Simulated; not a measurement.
**SrSi$_{2}$: one input, then a changed one**

The cell is COD entry 1527358, as deposited and not checked against the literature; nothing was relaxed.

First run: DFT, PBE, all-electron PAW with datasets made for the crystal, scalar-relativistic.

Command: `dft run input.yaml --threads 2 --pin off --max-ram 6144MiB --backend cpu --events-out ev --progress --plain --runs-dir out` The run took 28 s on 2 threads of Arm Neoverse V2, with other jobs on the host.

```yaml
crystal:
  lattice:
    - [-2.219, 2.219, 6.915]
    - [2.219, -2.219, 6.915]
    - [2.219, 2.219, -6.915]
  atoms:
    - { symbol: Sr, position: [0.0, 0.0, 0.0] }
    - { symbol: Sr, position: [0.75, 0.25, 0.5] }
    - { symbol: Si, position: [0.414, 0.414, 0.0] }
    - { symbol: Si, position: [0.164, 0.664, 0.5] }
    - { symbol: Si, position: [0.336, 0.836, 0.5] }
    - { symbol: Si, position: [0.586, 0.586, 0.0] }
kpoints:
  mp_grid: { grid: [11, 11, 11] }
  band_path:
    path:
      - [0.0, 0.0, 0.0]
      - [0.0, 0.0, 0.5]
      - [0.25, 0.25, 0.25]
      - [0.0, 0.5, 0.0]
      - [0.0, 0.0, 0.0]
      - [0.5, 0.5, -0.5]
      - [0.2757436572, 0.7242563428, -0.2757436572]
      - [-0.2757436572, 0.2757436572, 0.2757436572]
      - [0.0, 0.0, 0.0]
    npoints: 8
scf:
  occupations: { method: fermi_dirac, width: 0.08 }
hamiltonian:
  xc: pbe
  pseudopotentials: { kind: all_electron, datasets: crystal }
output:
  forces: true
  stress: true
  eigenvalues: true
  efg: { contact_densities: true }
```

Result: converged; pressure 0.47 GPa; largest force 0.369 eV/Å; no gap on the k mesh; 8 SCF iterations.

The input is then changed:

```diff
@@ -27,4 +27,5 @@
 scf:
   occupations: { method: fermi_dirac, width: 0.08 }
+  mixing: { preconditioner: resta }
 hamiltonian:
   xc: pbe
@@ -35,3 +36,5 @@
   eigenvalues: true
   efg: { contact_densities: true }
+magnetization:
+  spin_polarized: true
```

(1) What does the second run give?

Results:

(1) It converged; pressure 0.47 GPa; largest force 0.369 eV/Å; moment 0.00 μB; 6 SCF iterations.
